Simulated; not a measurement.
Set up this calculation, as the native input.

| Item | Value |
| --- | --- |
| Task | single point |
| Functional | PBE |
| Potentials or basis | all-electron LAPW, scalar-relativistic |
| Cutoff | 280 eV (chosen from the basis error) |
| Basis error allowed | 0.001 eV/atom |
| k mesh | 9 × 9 × 9 |
| Occupations | gaussian, width 0.015 eV |
| Spin | collinear spin, ferromagnetic start |
| Starting moments | [1.0, 1.0] μB |

The system is TiNi.

```
Ni Ti
1.0
     2.98807    0.00000    0.00000
     0.00000    2.98807    0.00000
     0.00000    0.00000    2.98807
Ni Ti
1 1
Direct
  0.00000 0.00000 0.00000
  0.50000 0.50000 0.50000
```

The cell comes from a database or a generator and needn't be the stable form of this composition.

The input as run:

input.yaml

```yaml
crystal:
  lattice:
    - [2.98806613, 0.0, 0.0]
    - [0.0, 2.98806613, 0.0]
    - [0.0, 0.0, 2.98806613]
  atoms:
    - { symbol: Ni, position: [0.0, 0.0, 0.0], spin: 1.0 }
    - { symbol: Ti, position: [0.5, 0.5, 0.5], spin: 1.0 }
kpoints:
  mp_grid: { grid: [9, 9, 9] }
scf:
  occupations: { method: gaussian, width: 0.015 }
hamiltonian:
  xc: pbe
  pseudopotentials: { kind: all_electron, lapw: { basis_error: 0.001 } }
magnetization:
  spin_polarized: true
output:
  forces: true
  stress: true
  eigenvalues: true
```

Potentials or basis: all-electron LAPW, scalar-relativistic.

The run is started by

```sh
$ dft run input.yaml --threads 2 --pin off --max-ram 6144MiB --backend cpu --events-out ev --progress --plain --runs-dir out
```

It gave:

| Quantity | Value |
| --- | --- |
| Pressure | 3.8 GPa |
| Band gap on the k mesh | none (metal or under the smearing width) |
| Net moment | 0.35 μB per cell |
| Absolute moment | 0.35 μB per cell |
| Site moments | Ni +0.16; Ti +0.16 μB |

Wall time 4.8 s on 2 threads of AMD EPYC 9R45 96-Core Processor (Zen 5) (shared host), peak memory 0.48 GiB.
